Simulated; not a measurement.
A surface is cut from this relaxed crystal of CuCl2:

Space group C2/m (No. 12). a = 6.870 Å, b = 3.316 Å, c = 6.574 Å, α = 90.00°, β = 119.48°, γ = 90.00°
```json
{"atom": "Cu", "site": "2a", "symmetry": "2/m", "x": "0.0000", "y": "0.0000", "z": "0.0000"}
{"atom": "Cl", "site": "4i", "symmetry": "m", "x": "0.7249", "y": "0.0000", "z": "0.2386"}
```

Miller indices refer to the conventional cell of C2/m (No. 12), a = 6.870 Å, b = 3.316 Å, c = 6.574 Å, α = 90.00°, β = 119.48°, γ = 90.00°. The bulk's gap is 0.07 eV.

Consider the (001) slab of 6 planes, 8.5 Å thick with 15 Å of vacuum as cut; outer planes Cl (top) and Cl (bottom), all atoms relaxed.

The calculation used an electronic-structure code, DFT PBE+D3(BJ), scalar-relativistic, plane waves, PAW. Settings: cutoff 420 eV, Γ-centred mesh 12×10×1 on the computed 6-atom cell, Gaussian smearing of 0.05 eV; collinear spin from starting moments 0.21 0.57 0.21 0.21 0.57 0.21 μB. A dipole correction removes the field between periodic images along c.

Q: Give the surface energy (mean of both faces).

A: 0.11 J/m².

Q: Estimate the gap of the slab on the mesh.

A: 0.16 eV.

Q: Estimate the sequence of site moments over 0.05 μB in size, bottom to top.

A: Cl 0.19, Cu 0.52, Cl 0.19, Cl 0.19, Cu 0.52, Cl 0.19 μB.

Q: The top two planes lie 1.366 Å apart in the bulk. How does relaxation change this?

A: The spacing becomes 1.370 Å (+0.3 %).

Gaps are read on the k points sampled, so a band crossing between them can be missed.

Wall times, where recorded: PBE+D3(BJ) relaxation (6 atoms), 3.7 min; PBE+D3(BJ) single point (6 atoms), 4.4 min; PBE+D3(BJ) cell relaxation (3 atoms), 6.4 min. They ran on one thread (processor not recorded). The times give a sense of scale, and aren't a controlled comparison. The program was a development build.
